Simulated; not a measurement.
A 5-atom cell of AgNO₃ started from a crystallographic database, relaxed with r2SCAN+rVV10. It is trigonal, R3m (No. 160); a = 5.058 Å, c = 7.962 Å in the conventional setting, 11.76 Å³ an atom. Ag is surrounded by 9 O at 2.61–2.62 Å; N is surrounded by 3 O at 1.25 Å; O is surrounded by 1 N at 1.25 Å and 3 Ag at 2.61–2.62 Å.

3 runs of a PAW code on this cell differ in the functional (and in the settings that go with it). Levels are in eV from each run's valence top; v1 is the last filled band, c1 the first empty one.

Run A, mean stress +0.7 GPa (compression positive):
```
point     v5     v3     v1    c1    c2     c3
    Γ  -1.61  -1.07  -0.77  4.92  5.80  10.46
    T  -1.25  -0.78  -0.70  4.15  7.93  10.37
   H₂  -1.55  -1.08  -0.44  4.69  8.19  10.74
    L  -1.51  -1.24   0.00  5.66  7.82   9.28
   S₀  -1.59  -1.06  -0.29  5.58  8.26  10.48
    F  -1.65  -1.11  -0.25  5.54  8.25  10.44
```

Run B, mean stress +0.2 GPa (compression positive):
```
point     v5     v3     v1    c1    c2     c3
    Γ  -1.62  -1.08  -0.76  5.17  6.04  10.73
    T  -1.25  -0.78  -0.69  4.39  8.19  10.63
   H₂  -1.55  -1.08  -0.44  4.93  8.45  11.00
    L  -1.52  -1.24   0.00  5.90  8.08   9.53
   S₀  -1.59  -1.06  -0.29  5.82  8.53  10.73
    F  -1.66  -1.11  -0.25  5.78  8.52  10.69
```

Run C, mean stress -0.3 GPa (compression positive):
```
point     v5     v3     v1    c1    c2    c3
    Γ  -1.51  -1.10  -0.75  3.75  4.52  9.09
    T  -1.17  -0.81  -0.70  2.97  6.72  9.05
   H₂  -1.46  -1.03  -0.44  3.49  6.96  9.51
    L  -1.41  -1.20   0.00  4.38  6.61  8.13
   S₀  -1.49  -1.04  -0.28  4.31  7.04  9.31
    F  -1.56  -1.04  -0.25  4.27  7.03  9.27
```

Q: Match the runs to r2SCANh, DDH-PBE0, PBE0.

A: A is PBE0, B is DDH-PBE0, C is r2SCANh. In order of the gap: r2SCANh 2.97, PBE0 4.15, DDH-PBE0 4.39 eV.

No spin polarisation and no zero-point or thermal motion.

The runs are scalar-relativistic, without spin-orbit coupling.

The program warns that its thresholds are loose for a hybrid's stress.

The meshes of the hybrids are coarse, so their gaps aren't converged to the digits shown.

Timing: 4 of the runs behind this (inputs of 5 atoms) needed 5.6 to 91 s of wall time each, on 2 threads (processor not recorded). Of these: PBE band structure, 5.6 s; r2SCAN+rVV10 relaxation, 91 s. Launch command: `dft run input.yaml --threads 2 --pin off --max-ram 29491MiB --backend cpu --events-out ev --progress --plain --runs-dir out`. This isn't a like-for-like benchmark. The program was a development build.
